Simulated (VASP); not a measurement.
## RbH: single point with PBE+D3(BJ)

The system is RbH.

```
CELL_PARAMETERS angstrom
0.00000 3.00408 3.00408
3.00408 0.00000 3.00408
3.00408 3.00408 0.00000
ATOMIC_POSITIONS crystal
Rb 0.50000 0.50000 0.50000
H 0.00000 0.00000 0.00000
```

The cell comes from a database or a generator and needn't be the stable form of this composition.

| Item | Value |
| --- | --- |
| Program | VASP 6.6.1 |
| Task | single point |
| Functional | PBE |
| Dispersion | D3(BJ) |
| Potentials or basis | VASP PAW PBE potentials, release 64 (Rb_sv, H) |
| Cutoff | 520 eV |
| k mesh | 6 × 6 × 6 |
| Occupations | gaussian, width 0.1 eV |
| Spin | no spin polarisation |

```yaml
Pressure: -0.4 GPa
Band_gap_on_the_k_mesh: 2.91 eV, direct
Dispersion_energy_per_atom: -0.117 eV
```

Levels at points of the mesh, in eV from the valence-band top:
```
           k point  band 1  band 2  band 3  band 4  band 5  band 6  band 7  band 8  band 9  band 10
(0.00, 0.00, 0.00)  -26.14  -10.03  -10.03  -10.03   -1.87    6.78    6.86    6.86    6.86     8.69
(0.50, 0.00, 0.00)  -26.10  -10.54  -10.09  -10.09    0.00    2.91    6.27    6.27    8.13    10.05
(0.50, 0.50, 0.00)  -26.09  -10.47  -10.20  -10.20   -0.75    4.56    5.49    9.06    9.06     9.27
```

It took 18 s on 1 thread of Intel(R) Xeon(R) Platinum 8488C (Sapphire Rapids) (shared host), peak memory 0.18 GiB.

A k mesh can miss the band edges. As with any semilocal functional, this PBE gap is likely too small.
